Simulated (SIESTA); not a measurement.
**CaF2 under changes of volume**

One of the cells (14.167 Å³/atom); the others are scaled copies at fixed shape and fractional positions:

```xyz
3
Lattice="3.7496 0.0000 0.0000 0.0000 3.7496 0.0000 0.0000 0.0000 3.0229" Properties=species:S:1:pos:R:3 pbc="T T T"
Ca    0.0000    0.0000    1.5114
F     1.8748    0.0000    0.0000
F     0.0000    1.8748    0.0000
```

The cell comes from a database or a generator and needn't be the stable form of this composition.

- Program: SIESTA 5.4.2
- Functional: PBEsol
- Potentials or basis: PseudoDojo 0.4 standard (PBEsol files)
- Basis: DZP (energy shift 0.003 Ry; two zetas on semicore shells; d shell added on Ca)
- Grid cutoff: 800 Ry
- Energy shift: 0.003 Ry
- k mesh: 7 × 7 × 9
- Occupations: fermi-dirac, width 0.05 eV
- Spin: no spin polarisation

```tsv
volume (Å³/atom)	energy over the lowest point (meV/atom)	pressure (GPa)
13.317	0.00	0.8
13.600	0.25	-1.1
13.883	3.79	-2.8
14.167	10.11	-4.3
14.450	18.86	-5.6
14.733	?	?
15.017	42.76	-7.8
```

Question: What does the run at 14.733 Å³/atom give?

Answer: Energy over the lowest point 29.84 meV/atom; pressure -6.8 GPa.

Worked out: A Birch-Murnaghan fit of order 3 (a polynomial in V^(-2/3)) to the other rows has its minimum at 13.43 Å³/atom with B0 = V·E''(V) = 93 GPa and B' = 5.1 at fixed shape and positions, which overstates the stiffness. It gives 29.84 meV/atom at 14.733 Å³/atom, against the run's 29.84, and -dE/dV = -6.8 GPa, against -6.8.

Energies are extrapolated to zero smearing.

Caveats: the basis of atomic orbitals isn't converged, which shifts pressures, moduli and gaps.

Timing: 7 timed runs behind this (PBEsol single point; inputs of 3 atoms) took 82 s to 1.9 min of wall time each (median 1.8 min), on one thread of AMD EPYC 7R43 (Zen 3). Launch command of the longest: `siesta < CaF2.fdf > CaF2.out 2>&1`. The hosts were shared, so the times are rough.
